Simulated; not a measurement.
# Ge2TeSe: relaxation and set-up runs, part 3 of 3

Aim: relax Ge2TeSe, then run the references that a scan would need.

DFT PBE+D3(BJ), scalar-relativistic, plane waves, PAW. The steps go on from the part before.

## (4) Variant: accuracy medium, ecutwfc left out

The input, input.yaml:

```yaml
crystal:
  lattice:
    - [2.0361930177, 1.1755965869, 6.6258649841]
    - [-2.0361930177, 1.1755965869, 6.6258649841]
    - [0.0, -2.3511931738, 6.6258649842]
  atoms:
    - { symbol: Ge, position: [0.7554541118, 0.7554541118, 0.7554541118] }
    - { symbol: Ge, position: [0.2445458882, 0.2445458882, 0.2445458882] }
    - { symbol: Te, position: [0.0, 0.0, 0.0] }
    - { symbol: Se, position: [0.5, 0.5, 0.5] }
kpoints:
  mp_grid: { grid: [12, 12, 12] }
hamiltonian:
  xc: pbe
  dispersion: d3bj
scf:
  occupations: { method: gaussian, width: 0.01 }
output:
  forces: true
  eigenvalues: true
  stress: true
accuracy: medium
```

The run is started by

```console
> dft run input.yaml --threads 1 --pin off --max-ram 2048MiB --backend cpu --events-out ev --progress --plain --runs-dir out
```

The program printed (excerpt; [...] marks lines left out):

```text
Warning: RAYON_NUM_THREADS=1 ignored (pool sized by the plan → 1); use --threads N
[...]
Pseudopotentials: kind: paw
Pseudopotential: Ge, paw, valence charge 14, recommended cutoff 420 eV (normal), Ge.paw
Pseudopotential: Te, paw, valence charge 16, recommended cutoff 420 eV (normal), Te.paw
Pseudopotential: Se, paw, valence charge 16, recommended cutoff 420 eV (normal), Se.paw
Functional definition: PBE
[...]
Crystal: 4 atoms, lattice volume = 95.164 Å³
[...]
--- Forces (eV/Å), atoms counted from 1 ---
  atom   1  Ge     0.00000000     0.00000000    -0.00000030
  atom   2  Ge     0.00000000    -0.00000000     0.00000030
  atom   3  Te    -0.00000000    -0.00000000     0.00000000
  atom   4  Se     0.00000000     0.00000000    -0.00000000
[...]
--- Stress (GPa, compression-positive) ---
        0.002278       0.000000       0.000000
        0.000000       0.002278      -0.000000
       -0.000000      -0.000000      -0.001055
  P = ⅓ Tr σ = 0.0012 GPa (0.012 kbar)
--- Band table (eV; the first three rows and the last of 189) ---
[...]
```

Wall time 34 s (1 thread of Arm Neoverse V1, shared host); peak memory 0.69 GiB.

| run | ending | energy change | pressure (GPa) | gap (eV) | force (eV/Å) | cycles | time |
| --- | --- | --- | --- | --- | --- | --- | --- |
| step 3 | converged | 0 | 0.0 | 0.18 | 0.00 | - | 4.2 min |
| variant | converged | 0.0 meV/atom | 0.0 | 0.18 | 0.00 | 6 | 34 s |

The changed input (accuracy level) leaves the energy the same to the digits printed.

## (5) Reference cell

The input, input.yaml:

```yaml
crystal:
  lattice:
    - [2.0361930177, 1.1755965869, 6.6258649841]
    - [-2.0361930177, 1.1755965869, 6.6258649841]
    - [0.0, -2.3511931738, 6.6258649842]
  atoms:
    - { symbol: Ge, position: [0.7554541118, 0.7554541118, 0.7554541118] }
    - { symbol: Ge, position: [0.2445458882, 0.2445458882, 0.2445458882] }
    - { symbol: Te, position: [0.0, 0.0, 0.0] }
    - { symbol: Se, position: [0.5, 0.5, 0.5] }
basis:
  ecutwfc: 420
kpoints:
  mp_grid: { grid: [12, 12, 12] }
hamiltonian:
  xc: pbe
  dispersion: d3bj
scf:
  occupations: { method: gaussian, width: 0.03 }
output:
  forces: true
  stress: true
  eigenvalues: true
```

The run is started by

```console
> dft run input.yaml --threads 1 --pin off --max-ram 2048MiB --backend cpu --events-out ev --progress --plain --runs-dir out
```

The program printed (excerpt; [...] marks lines left out):

```text
Warning: RAYON_NUM_THREADS=1 ignored (pool sized by the plan → 1); use --threads N
[...]
[... 5 set-up lines as earlier in the session ...]
[...]
Crystal: 4 atoms, lattice volume = 95.164 Å³
[...]
--- Forces (eV/Å), atoms counted from 1 ---
  atom   1  Ge     0.00000000     0.00000000    -0.00000028
  atom   2  Ge     0.00000000     0.00000000     0.00000028
  atom   3  Te     0.00000000     0.00000000     0.00000000
  atom   4  Se     0.00000000     0.00000000    -0.00000000
[...]
--- Stress (GPa, compression-positive) ---
        0.002277       0.000000       0.000000
        0.000000       0.002277      -0.000000
        0.000000      -0.000000      -0.001055
  P = ⅓ Tr σ = 0.0012 GPa (0.012 kbar)
--- Band table (eV; the first three rows and the last of 189) ---
[...]
```

Wall time 30 s (1 thread of Arm Neoverse V1, shared host); peak memory 0.69 GiB.

## (6) Normal modes

input.yaml: that of step 5 with these lines changed.

```diff
@@ -2,5 +2,5 @@
   lattice:
-    - [2.0361930177, 1.1755965869, 6.6258649841]
-    - [-2.0361930177, 1.1755965869, 6.6258649841]
-    - [0.0, -2.3511931738, 6.6258649842]
+    - [2.0361930177, 1.175596587, 6.6258649841]
+    - [-2.0361930177, 1.175596587, 6.6258649841]
+    - [0.0, -2.3511931737, 6.6258649842]
   atoms:
@@ -20,4 +20,8 @@
 output:
-  forces: true
-  stress: true
   eigenvalues: true
+phonons:
+  method: fd
+  supercell: [1, 1, 1]
+  amplitude: 0.02
+  eigenvectors: true
+  dielectric: false
```

The run is started by

```console
> dft run input.yaml --threads 1 --pin off --max-ram 2048MiB --backend cpu --events-out ev --progress --plain --runs-dir out
```

The program printed:

```text
Warning: RAYON_NUM_THREADS=1 ignored (pool sized by the plan → 1); use --threads N
[... 10 set-up lines as earlier in the session ...]
Crystal: 4 atoms, lattice volume = 95.164 Å³
Basis set: ecut = 420 eV, 1853 PW (Γ), exchange–correlation on 96×96×96 points (8 copies of the dense FFT grid, shifted against one another)
Bands: 36, of which v1, the nominal top of the filled ones, is band 30 counted from 1 (29 counted from 0)
[... 1 set-up line as earlier in the session ...]
k-points: 189 of 1728
[... 10 set-up lines as earlier in the session ...]
SCF iter   1: F=—  HF=-21041.016837 eV  |F-HF|=—  |Δ(HF+E_count)|=         —  Δρ=2.14e-3  dr2=9.81e-3  ethr=1.77e-3  ⟨swp⟩=7.0  Hψ=27428  notcnv=0  defer=1
preconditioner: auto → Resta (q_TF=auto, 2.526 Å⁻¹)  ε∞=4.6  [insulator: Δε(μ)=0.186 eV  Ē_g=8.976 eV  σ=0.030 eV  W_gap=1.00  n_scr=28 (ndim 8)  ℏωp=17.0 eV  f_vac=0.005  D(μ)=0.00/eV (n_scr^D=0)  ε∞_Penn≈4.6]
SCF iter   2: F=—  HF=-21041.013706 eV  |F-HF|=—  |Δ(HF+E_count)|=   3.13e-3  Δρ=7.73e-4  dr2=5.13e-4  ethr=1.64e-5  ⟨swp⟩=2.0  Hψ=13968  notcnv=0  defer=245
SCF iter   3: F=—  HF=-21041.013706 eV  |F-HF|=—  |Δ(HF+E_count)|=   1.84e-7  Δρ=3.32e-4  dr2=8.64e-5  ethr=8.55e-7  ⟨swp⟩=2.0  Hψ=12208  notcnv=0  defer=245
SCF iter   4: F=—  HF=-21041.013745 eV  |F-HF|=—  |Δ(HF+E_count)|=   3.88e-5  Δρ=1.47e-4  dr2=1.31e-5  ethr=1.44e-7  ⟨swp⟩=2.0  Hψ=10318  notcnv=0  defer=245
SCF iter   5: F=—  HF=-21041.013754 eV  |F-HF|=—  |Δ(HF+E_count)|=   9.78e-6  Δρ=3.65e-5  dr2=8.69e-7  ethr=2.18e-8  ⟨swp⟩=2.0  Hψ=8430  notcnv=0  defer=245
SCF iter   6: F=—  HF=-21041.013764 eV  |F-HF|=—  |Δ(HF+E_count)|=   9.44e-6  Δρ=1.06e-5  dr2=8.80e-8  ethr=1.45e-9  ⟨swp⟩=2.0  Hψ=10335  notcnv=0  defer=245
SCF iter   7: F=—  HF=-21041.013764 eV  |F-HF|=—  |Δ(HF+E_count)|=   9.24e-8  Δρ=2.38e-6  dr2=6.13e-9  ethr=1.47e-10  ⟨swp⟩=2.0  Hψ=10320  notcnv=0  defer=245
SCF iter   8: F=—  HF=-21041.013764 eV  |F-HF|=—  |Δ(HF+E_count)|=   3.70e-9  Δρ=9.04e-7  dr2=1.14e-9  ethr=1.67e-12  ⟨swp⟩=9.3  Hψ=30856  notcnv=0
SCF iter   9: F=-21041.013764 eV  HF=-21041.013764 eV  |F-HF|=6.55e-11  |Δ(HF+E_count)|=  3.78e-10  Δρ=2.75e-7  dr2=7.77e-11  ethr=1.67e-12  ⟨swp⟩=4.1  Hψ=22504  notcnv=0
SCF 1 converged in 9 iterations: F = -21041.013764 eV  dr2 = 7.77e-11
WARN: the harmonic batch is taken at displacements of 0.01 Å and a dr2 threshold of 1.0e-9 eV from here on, in place of the typed 0.02 Å and 1.0e-9 eV, a step that its levels, its solves or its constants may not bear out (scf.occupations.method, Limitations)
SCF iter   1: F=—  HF=-21041.016837 eV  |F-HF|=—  |Δ(HF+E_count)|=         —  Δρ=2.14e-3  dr2=9.81e-3  ethr=1.77e-3  ⟨swp⟩=7.0  Hψ=27428  notcnv=0  defer=1
[... 8 lines left out ...]
SCF 2 converged in 9 iterations: F = -21041.013764 eV  dr2 = 7.77e-11
Symmetry: 2 space group operations
k-points: 476 of 1728 (time reversal used)
[... 2 set-up lines as earlier in the session ...]
[... 2 lines left out ...]
preconditioner: auto → Resta (q_TF=auto, 2.526 Å⁻¹)  ε∞=4.6  [insulator: Δε(μ)=0.183 eV  Ē_g=8.967 eV  σ=0.030 eV  W_gap=1.00  n_scr=28 (ndim 8)  ℏωp=17.0 eV  f_vac=0.004  D(μ)=0.00/eV (n_scr^D=0)  ε∞_Penn≈4.6]
[... 6 lines left out ...]
SCF 3 converged in 7 iterations: F = -21041.013610 eV  dr2 = 7.40e-11
[... 9 lines left out ...]
SCF 4 converged in 8 iterations: F = -21041.013668 eV  dr2 = 2.48e-11
[... 1 line left out ...]
SCF iter   1: F=—  HF=-21041.013668 eV  |F-HF|=—  |Δ(HF+E_count)|=         —  Δρ=2.48e-4  dr2=4.34e-5  ethr=2.52e-7  ⟨swp⟩=3.4  Hψ=112977  notcnv=0
preconditioner: auto → Resta (q_TF=auto, 2.526 Å⁻¹)  ε∞=4.6  [insulator: Δε(μ)=0.185 eV  Ē_g=8.968 eV  σ=0.030 eV  W_gap=1.00  n_scr=28 (ndim 8)  ℏωp=17.0 eV  f_vac=0.004  D(μ)=0.00/eV (n_scr^D=0)  ε∞_Penn≈4.6]
SCF iter   2: F=—  HF=-21041.013663 eV  |F-HF|=—  |Δ(HF+E_count)|=   5.32e-6  Δρ=1.41e-4  dr2=1.15e-5  ethr=7.24e-8  ⟨swp⟩=1.4  Hψ=17344  notcnv=0
SCF iter   3: F=—  HF=-21041.013663 eV  |F-HF|=—  |Δ(HF+E_count)|=   2.58e-7  Δρ=2.41e-5  dr2=6.30e-7  ethr=1.92e-8  ⟨swp⟩=3.0  Hψ=31330  notcnv=0
SCF iter   4: F=—  HF=-21041.013672 eV  |F-HF|=—  |Δ(HF+E_count)|=   8.90e-6  Δρ=7.75e-6  dr2=5.71e-8  ethr=1.05e-9  ⟨swp⟩=2.0  Hψ=31416  notcnv=0
SCF iter   5: F=—  HF=-21041.013672 eV  |F-HF|=—  |Δ(HF+E_count)|=   5.80e-9  Δρ=2.43e-6  dr2=5.18e-9  ethr=9.52e-11  ⟨swp⟩=2.0  Hψ=31416  notcnv=0
SCF iter   6: F=—  HF=-21041.013672 eV  |F-HF|=—  |Δ(HF+E_count)|=   2.69e-9  Δρ=9.24e-7  dr2=1.04e-9  ethr=8.63e-12  ⟨swp⟩=2.0  Hψ=27918  notcnv=0
SCF iter   7: F=—  HF=-21041.013672 eV  |F-HF|=—  |Δ(HF+E_count)|=  9.31e-10  Δρ=3.59e-7  dr2=1.92e-10  ethr=1.74e-12  ⟨swp⟩=2.0  Hψ=31416  notcnv=0
SCF iter   8: F=-21041.013672 eV  HF=-21041.013672 eV  |F-HF|=7.28e-12  |Δ(HF+E_count)|=  2.18e-11  Δρ=1.11e-7  dr2=1.53e-11  ethr=1.00e-12  ⟨swp⟩=4.3  Hψ=62038  notcnv=0
SCF 5 converged in 8 iterations: F = -21041.013672 eV  dr2 = 1.53e-11
iter 1 solved again at ethr=2.03e-7 eV; its pass at ethr=3.10e-3 eV (dr2=1.22e-4 eV) is discarded
SCF iter   1: F=—  HF=-21041.013666 eV  |F-HF|=—  |Δ(HF+E_count)|=         —  Δρ=2.48e-4  dr2=4.29e-5  ethr=2.03e-7  ⟨swp⟩=3.3  Hψ=113444  notcnv=0
preconditioner: auto → Resta (q_TF=auto, 2.526 Å⁻¹)  ε∞=4.6  [insulator: Δε(μ)=0.178 eV  Ē_g=8.967 eV  σ=0.030 eV  W_gap=1.00  n_scr=28 (ndim 8)  ℏωp=17.0 eV  f_vac=0.004  D(μ)=0.00/eV (n_scr^D=0)  ε∞_Penn≈4.6]
Step cancelled. What follows is not a result of the run: it is the report of the last solve that finished, which converged after 8 SCF iterations.
Free energy (F): -21041.013672 eV
Harris-Foulkes:  -21041.013672 eV  (|F-HF|=7.28e-12)
Internal energy: -21041.013672 eV  (E = F + TS)
E sigma→0 (E₀):  -21041.013672 eV
Fermi energy:    10.167096 eV
--- Per-component energies (eV) ---
  E_band       = -871.513199
  E_kinetic    = 518.276086
  E_local      = -7982.408823  (includes V_loc(G=0)·N_el)
  E_nonlocal   = -78.279502
  E_hartree    = 3884.767625
  E_xc         = -379.789758
  E_vxc        = -331.322551  (∫ρ·V_xc dr)
  E_paw        = -10602.801393  (= ΣΔE_a)
  E_vpaw       = -767.313446  (= ΣTr[D̂ρ^β])
  E_aug_tail   = -0.000157  (compensation charges beyond the density's cutoff)
  E_ewald      = -6399.271205
  E_disp       = -1.506545  (pairwise vdW)
  E_smearing   = -0.000000  (= −TS)
  E_closure    = -0.000000  (closes the sum)
  Σ components = -21041.013672   (vs F -21041.013672, Δ=0.00e0)
--- Forces (eV/Å), atoms counted from 1 ---
  atom   1  Ge     0.00000000     0.01672054     0.02540799
  atom   2  Ge     0.00000000    -0.00817808    -0.02034143
  atom   3  Te     0.00000000    -0.00156181    -0.00097755
  atom   4  Se     0.00000000    -0.00698092    -0.00408850
  max |Σ_I F_I| component: 5.02e-7 eV/Å
End of that report.
Error: SIGTERM received: cancelled by the caller after 1 completed SCF iterations
```

Run time: 9.4 min. Hardware: 1 thread of Arm Neoverse V1, shared host.

The run hit its time limit, so its numbers aren't used.

## (7) Results

This closing draws on all 3 parts. Changes of volume or cell count from the first structure of part 1.

| quantity | value |
| --- | --- |
| relaxed cell (conventional) | a = 4.072 Å, b = 4.072 Å, c = 19.878 Å, α = 90.00°, β = 90.00°, γ = 120.00° |
| space group (0.01 Å) | R-3m (No. 166) |
| volume | 23.79 Å³/atom |
| gap on the mesh | 0.18 eV |
| step 4, run with accuracy medium, ecutwfc left out (against step 3) | 0.0 meV/atom |

The relaxed volume is 3.7 % smaller than at the start. These runs have no spin-orbit coupling; with Te it would split and shift bands. The log warns that the dispersion term switches its coefficients with the atoms' coordination near these geometries, so kinks or extra dips may come from it and not from the bonding.
